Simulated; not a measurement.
The system is EuFe2As2.

```
CELL_PARAMETERS angstrom
0.00000 2.77730 6.02950
2.74915 0.00000 6.02950
2.74915 2.77730 0.00000
ATOMIC_POSITIONS crystal
Eu 0.00000 0.00000 0.00000
As 0.63680 0.63680 0.36320
As 0.36320 0.36320 0.63680
Fe 0.25000 0.25000 0.25000
Fe 0.75000 0.75000 0.75000
```

* Program: an electronic-structure code
* Task: relaxation of cell and atoms
* Functional: revPBE
* Dispersion: D4
* Potentials or basis: built-in PAW
* Cutoff: 420 eV (not typed: the program's choice for these potentials)
* k mesh: 7 × 7 × 7
* Occupations: fermi-dirac, width 0.05 eV
* Spin: collinear spin, ferromagnetic start
* Starting moments: [7.0, 0.0, 0.0, 3.0, 3.0] μB

At the start: volume 18.41 Å³/atom.

Problem. How do energy, volume and symmetry change on relaxing?

Solution. It ends after 8 steps and the volume is 17.26 Å³/atom (-6.2 %); space group I4/mmm (No. 139, to 0.05 Å); moment 11.51 μB per cell.

The path:
| step | energy change (eV) | largest force (eV/Å) | volume (Å³) |
| --- | --- | --- | --- |
| 1 | 0.0000 | 0.5421 | 92.07 |
| 2 | -0.1361 | 0.0251 | 83.39 |
| 3 | -0.1543 | 0.1850 | 85.97 |
| 4 | -0.1582 | 0.0919 | 86.02 |
| 5 | -0.1607 | 0.0631 | 86.35 |
| 6 | -0.1617 | 0.0235 | 86.28 |
| 7 | -0.1619 | 0.0003 | 86.32 |
| 8 | -0.1595 | 0.0002 | 86.32 |

Final structure:
```
CELL_PARAMETERS angstrom
0.00000 2.69473 5.94422
2.69444 0.00000 5.94422
2.69444 2.69473 0.00000
ATOMIC_POSITIONS crystal
Eu 0.00000 0.00000 0.00000
As 0.62672 0.62672 0.37328
As 0.37328 0.37328 0.62672
Fe 0.25000 0.25000 0.25000
Fe 0.75000 0.75000 0.75000
```

Caveat: the plane-wave basis is chosen anew once the cell has moved, so the energies of steps on either side of that aren't comparable; without U or exact exchange the f levels are misplaced, which can close gaps and shift moments and volumes; only a ferromagnetic start was run, and an antiferromagnetic order may lie lower in energy; the PAW data sets come from PBE, with cores solved anew for the run's functional, which leaves a small shift of forces and pressure.

The revPBE+D4 cell relaxation behind this (5 atoms in its input) took 2.1 min of wall time on 2 threads of Intel Xeon 6975P-C (Granite Rapids), with a peak memory of 1 GiB. Command: `dft run input.yaml --threads 2 --pin off --max-ram 5632MiB --backend cpu --events-out ev --progress --plain --runs-dir out`. The host was shared, and the program was a development build.
